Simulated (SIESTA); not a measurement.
# SiO2 under changes of volume

One of the cells (15.918 Å³/atom); the others are scaled copies at fixed shape and fractional positions:

```
Si O
1.0
     3.97557    2.29530    2.61654
    -3.97557    2.29530    2.61654
     0.00000   -4.59060    2.61654
Si O
3 6
Direct
  0.28433 0.50000 0.71567
  0.50000 0.71567 0.28433
  0.71567 0.28433 0.50000
  0.33352 0.66648 0.00000
  0.66648 0.00000 0.33352
  0.00000 0.33352 0.66648
  0.69051 0.50000 0.30949
  0.50000 0.30949 0.69051
  0.30949 0.69051 0.50000
```

The cell comes from a database or a generator and needn't be the stable form of this composition.

- Program: SIESTA 5.4.2
- Functional: PBEsol
- Potentials or basis: PseudoDojo 0.4 standard (PBEsol files)
- Basis: DZP (energy shift 0.003 Ry)
- Grid cutoff: 800 Ry
- Energy shift: 0.003 Ry
- k mesh: 4 × 4 × 4
- Occupations: fermi-dirac, width 0.05 eV
- Spin: no spin polarisation

| volume (Å³/atom) | energy over the lowest point (meV/atom) | pressure (GPa) | gap on the mesh (eV) | largest force (eV/Å) |
| --- | --- | --- | --- | --- |
| 14.962 | 59.39 | 14.7 | 6.91 | 1.665 |
| 15.281 | 34.09 | 10.8 | 6.78 | 1.325 |
| 15.599 | ? | ? | ? | ? |
| 15.918 | 5.07 | 4.0 | 6.47 | 0.732 |
| 16.236 | 0.00 | 1.1 | 6.29 | 0.466 |
| 16.554 | 0.45 | -1.5 | 6.10 | 0.513 |
| 16.873 | 5.92 | -3.9 | 5.91 | 0.557 |

Q: What does the run at 15.599 Å³/atom give?

A: Energy over the lowest point 16.24 meV/atom; pressure 7.3 GPa; gap on the mesh 6.63 eV; largest force 1.017 eV/Å.

Worked out: A Birch-Murnaghan fit of order 3 (a polynomial in V^(-2/3)) to the other rows has its minimum at 16.37 Å³/atom with B0 = V·E''(V) = 137 GPa and B' = 3.9 at fixed shape and positions, which overstates the stiffness. It gives 16.25 meV/atom at 15.599 Å³/atom, against the run's 16.24, and -dE/dV = 7.2 GPa, against 7.3. A parabola through the other rows of the gap, of slope -7.62 eV per unit of ln V (its deformation potential) there, gives 6.63 eV, against the run's 6.63.

Energies are extrapolated to zero smearing.

Caveats: the basis of atomic orbitals isn't converged, which shifts pressures, moduli and gaps; forces of over 1 eV/Å show positions far from the minimum, so gaps and moduli don't describe the material at rest (some runs).

A mesh can miss the band edges.

Time and hardware: 7 timed runs behind this (PBEsol single point; inputs of 9 atoms) needed 80 to 89 s of wall time each (median 83 s), on one thread of Arm Neoverse V2. Launch command of the longest: `siesta SiO2.fdf > SiO2.out 2>&1`. The hosts were shared with other jobs.
